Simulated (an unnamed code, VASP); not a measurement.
One calculation of Al3Cu2, two programs

Contents of INCAR:

```
SYSTEM = Al3Cu2
PREC = Accurate
ENCUT = 520
EDIFF = 1E-6
ISMEAR = 0
SIGMA = 0.1
LREAL = .FALSE.
LASPH = .TRUE.
NELM = 100
ALGO = Normal
ISIF = 2
LWAVE = .FALSE.
LCHARG = .FALSE.
NBANDS = 24
```

KPOINTS

```
Automatic mesh
0
G
  12 12 8
  0 0 0
```

Contents of POSCAR:

```
Al3Cu2
1.0
    4.1426523345      0.0000000000      0.0000000000
   -2.0713261672      3.5876421607      0.0000000000
    0.0000000000      0.0000000000      5.0402725445
Al Cu
3 2
Direct
    0.0000000000      0.0000000000      0.0000000000
    0.3333333333      0.6666666667      0.3511894952
    0.6666666667      0.3333333333      0.6488105048
    0.3333333333      0.6666666667      0.8401750527
    0.6666666667      0.3333333333      0.1598249473
```

Input for the unnamed code:

```yaml
crystal:
  lattice:
    - [4.1426523345, 0.0, 0.0]
    - [-2.0713261672, 3.5876421607, 0.0]
    - [0.0, 0.0, 5.0402725445]
  atoms:
    - { symbol: Al, position: [0.0, 0.0, 0.0] }
    - { symbol: Al, position: [0.3333333333, 0.6666666667, 0.3511894952] }
    - { symbol: Al, position: [0.6666666667, 0.3333333333, 0.6488105048] }
    - { symbol: Cu, position: [0.3333333333, 0.6666666667, 0.8401750527] }
    - { symbol: Cu, position: [0.6666666667, 0.3333333333, 0.1598249473] }
basis:
  ecutwfc: 420
kpoints:
  mp_grid: { grid: [12, 12, 8] }
  band_path:
    path:
      - [[0.0, 0.0, 0.0], [0.5, 0.0, 0.0], [0.33333333, 0.33333333, 0.0], [0.0, 0.0, 0.0], [0.0, 0.0, 0.5], [0.5, 0.0, 0.5], [0.33333333, 0.33333333, 0.5], [0.0, 0.0, 0.5]]
      - [[0.5, 0.0, 0.5], [0.5, 0.0, 0.0]]
      - [[0.33333333, 0.33333333, 0.5], [0.33333333, 0.33333333, 0.0]]
    npoints: 14
hamiltonian:
  xc: lda
scf:
  occupations: { method: gaussian, width: 0.1 }
output:
  forces: true
  stress: true
  eigenvalues: true
  populations: true
  dos: { projected: true, de: 0.02, nscf_kmesh: { grid: [18, 18, 12] } }
  bader: true
```

Alike in both runs: task single point; functional LDA; k mesh 12 × 12 × 8; occupations gaussian, width 0.1 eV; no spin polarisation.

|  | VASP | unnamed code |
| --- | --- | --- |
| version | VASP 6.6.1 | unnamed code |
| potentials or method | VASP PAW LDA potentials, release 64 (Al, Cu) | scalar-relativistic, plane waves, PAW |
| plane-wave cutoff (eV) | 520 | 420 |
| valence electrons in the cell | 31 | 47 |

The unnamed code gave:

| Quantity | Value |
| --- | --- |
| gap on the k mesh at the Fermi level (eV) | none |
| pressure (GPa) | -6.7 |
| largest component of the traceless stress (GPa) | 0.15 |
| rms of the force components (eV/Å) | 0.031 |

Task: Which values does VASP return?

Result: gap on the k mesh at the Fermi level (eV): none; pressure (GPa): -6.2; largest component of the traceless stress (GPa): 0.13; rms of the force components (eV/Å): 0.031.

Atom by atom the forces differ by 0.004 eV/Å (rms over components). A gap of «none» marks a metal or a gap that the smearing closes. The two sets of potentials don't hold the same shells in valence.
